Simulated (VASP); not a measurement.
The system is MnZn.

```
CELL_PARAMETERS angstrom
2.64149 0.00000 0.00000
-1.32075 2.28760 0.00000
0.00000 0.00000 4.40095
ATOMIC_POSITIONS crystal
Zn 0.33333 0.66667 0.00000
Mn 0.66667 0.33333 0.50000
```

The cell comes from a database or a generator and needn't be the stable form of this composition.

```yaml
Program: VASP 6.6.1
Task: relaxation of cell and atoms
Functional: MS2
Potentials_or_basis: VASP PAW PBE potentials, release 64 (Zn, Mn_pv)
Cutoff: 600 eV
k_mesh: 8 × 8 × 5
Occupations: methfessel-paxton, width 0.1 eV
Spin: collinear spin, ferromagnetic start
Starting_moments: "[0.0, 4.0] μB"
```

At the start: pressure -9.8 GPa; volume 13.30 Å³/atom.

Q: How do energy, volume and symmetry change on relaxing?

A: Over 10 steps the energy falls by 52.8 meV/atom and the volume is 12.20 Å³/atom (-8.3 %); space group P-6m2 (No. 187, to 0.05 Å); moment 1.19 μB per cell.

The path:
```tsv
step	energy change (eV)	largest force (eV/Å)	pressure (GPa)	volume (Å³)
1	0.0000	0.0000	-9.84	26.59
2	-0.0881	0.0000	6.23	23.57
3	-0.1043	0.0000	1.42	24.19
4	-0.1056	0.0000	-0.43	24.46
5	-0.1056	0.0000	-0.02	24.39
6	-0.1055	0.0000	0.26	24.35
7	-0.1057	0.0000	-0.09	24.41
8	-0.1057	0.0000	-0.11	24.41
9	-0.1057	0.0000	-0.06	24.40
10	-0.1057	0.0000	0.01	24.40
```

Final structure:
```
Zn Mn
1.0
     2.56124    0.00000    0.00000
    -1.28062    2.21810    0.00000
     0.00000    0.00000    4.29441
Zn Mn
1 1
Direct
  0.33333 0.66667 0.00000
  0.66667 0.33333 0.50000
```

Caveat: the PAW data sets were made with another functional, which shifts forces and pressure a little; the moment fell far below its start of 4 μB, so a state of higher moment may lie lower in energy.

The MS2 cell relaxation behind this (2 atoms in its input) took 10 min (wall time) on one MPI rank of Intel Xeon Platinum 8488C (Sapphire Rapids). Command: `mpirun -np 1 vasp_std > vasp.out`. The host was shared with other jobs, which can slow a run.
